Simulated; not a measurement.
Clean, relaxed (101) surface of MoP, space group P-6m2 (No. 187) (top face towards +c; atoms held fixed, by place in the list: 1, 2, 3, 4):

```yaml
crystal:
  lattice:
    - [3.20623, 0.00000, 0.00000]
    - [-1.60312, 4.21724, 0.00000]
    - [0.00000, 0.00000, 23.61798]
  atoms:
    - { symbol: P, position: [0.43063, 0.86126, 0.35990] }
    - { symbol: Mo, position: [0.71675, 0.43351, 0.37464] }
    - { symbol: P, position: [0.14738, 0.29476, 0.44838] }
    - { symbol: Mo, position: [0.43351, 0.86701, 0.46313] }
    - { symbol: P, position: [0.86337, 0.72644, 0.53615] }
    - { symbol: Mo, position: [0.15026, 0.30062, 0.55132] }
    - { symbol: P, position: [0.57277, 0.14641, 0.63448] }
    - { symbol: Mo, position: [0.85951, 0.71903, 0.63288] }
```

Computed with DFT PBEsol, scalar-relativistic, plane waves, PAW. Plane waves to 420 eV, a k mesh through Γ of 10×7×1 on the computed 8-atom cell and Gaussian smearing (0.10 eV); no spin polarisation. The cell repeats along c with a dipole correction in the vacuum.

The adsorption energy is E(slab + adsorbate) − E(slab) − E(free adsorbate, spin-polarised where open-shell). With the adsorbate the cell is lengthened along c to keep the vacuum.

Q: HF is put at the hollow (P-P-Mo) at (0.00, 0.00) site, one adsorbate per 13.5 Å². What structure does it relax to?

A: E_ads = -0.42 eV. Contacts: H–Mo 2.42 Å, F–Mo 2.45 Å. Bonds within the adsorbate: F–H 0.97 Å.

```xyz
10
Lattice="3.2062 0.0000 0.0000 -1.6031 4.2172 0.0000 0.0000 0.0000 26.1680" Properties=species:S:1:pos:R:3 pbc="T T T"
P     0.0000    3.6321    8.5000
Mo    1.6031    1.8282    8.8483
P     0.0000    1.2431   10.5899
Mo    0.0000    3.6564   10.9382
P     1.6016    3.0758   12.6574
Mo   -0.0053    1.2749   13.0293
P     1.5968    0.6231   14.9326
Mo    1.6023    3.0302   14.9736
F    -0.4080   -1.2075   17.3888
H    -1.2553   -1.5057   17.0246
```

Each end is the local minimum or symmetric point that its start leads to. The slab is only 6.6 Å thick, so the energies aren't converged with thickness.

Wall time of the runs, where recorded: PBEsol cell relaxation (2 atoms), 62 s on one thread; PBEsol relaxation (5 runs, 2 to 10 atoms), 48 s to 9.9 min each on 1 to 4 threads. They ran on various Arm Neoverse and Intel Xeon processors (where recorded). Launch command of the longest: `dft run input.yaml --threads 4 --pin off --max-ram 10240MiB --backend cpu --events-out ev --progress --plain --runs-dir out`. This isn't a like-for-like benchmark. Some hosts were shared, and the program was a development build.
